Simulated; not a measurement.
## LuBi2O4Br (P4/mmm) by several functionals

All numbers come from an electronic-structure code. No magnetic order and no zero-point or thermal motion.

The cell is an 8-atom cell of LuBi2O4Br started from a crystallographic database; cell and atoms were relaxed with r2SCAN+rVV10. Space group P4/mmm (No. 123), tetragonal; conventional cell a = 3.836 Å, c = 9.123 Å, 16.78 Å³ an atom. Lu is surrounded by 8 O at 2.34 Å; Bi is surrounded by 4 O at 2.22 Å and 4 Br at 3.43 Å; Br is surrounded by 8 Bi at 3.43 Å; O is surrounded by 2 Bi at 2.22 Å and 2 Lu at 2.34 Å.

Relaxed lattice by functional, symmetry kept:

| functional | k mesh | a (Å) | c (Å) | volume (Å³/atom) |
| --- | --- | --- | --- | --- |
| PBE-D3(BJ) | 6×6×4 | 3.860 | 9.115 | 16.98 |
| r2SCAN+rVV10 | 6×6×4 | 3.836 | 9.123 | 16.78 |

Band edges at fixed r2SCAN+rVV10 geometry:
```
  level  k mesh  gap (eV)      kind  edges  least direct gap (eV)
    PBE   6×6×4      1.41  indirect  R → Γ                   1.72
PBE+SOC   6×6×4      1.22  indirect  R → Γ                   1.53
 r2SCAN   6×6×4      1.85  indirect  R → Γ                   2.15
  HSE06   4×4×2      2.33  indirect  R → Γ                   2.79
   PBE0   4×4×2      3.00  indirect  R → Γ                   3.47
```
PBE: smearing of 0.02 eV; the others have fixed occupations.
Wave cutoffs: 420 eV, 500 eV (r2SCAN).

HSE06 gives an indirect gap of 2.33 eV, from R to Γ; the least direct gap is 2.79 eV at Γ. Spin-orbit coupling changes the PBE gap by -0.19 eV, to 1.22 eV.

r2SCAN covers 48 % of the step from PBE to HSE06. For gaps to 0.1 eV, spin-orbit coupling (up to 0.19 eV here) has to be included. Among these functionals the gap stays indirect.

r2SCAN (ground state on 6×6×2): ε∞: 5.67 along x and y, 5.01 along z. Born charges, averaged over directions: Lu +4.16, Bi +4.31, Br -1.86, O -2.73 e.

Only the levels marked +SOC include spin-orbit coupling.

The meshes of the hybrids are coarse, so their gaps aren't converged to the digits shown.

Timing: 8 timed runs behind this (inputs of 8 atoms) took 10 s to 2.7 min of wall time each (median 47 s), on 2 threads of AMD EPYC 7R13 (Zen 3), plus one NVIDIA H100 GPU for 3 of the runs. Among them: PBE band structure, 10 s on 2 threads; r2SCAN single point, 12 s on 2 threads; PBE-D3(BJ) relaxation, 25 s on 2 threads; HSE06 single point, 70 s on one NVIDIA H100 GPU, with 2 threads; r2SCAN+rVV10 relaxation, 71 s on 2 threads; PBE0 single point, 74 s on one NVIDIA H100 GPU, with 2 threads. The times give a sense of scale, and aren't a controlled comparison. The hosts were shared, so the times are rough. The program was a development build.
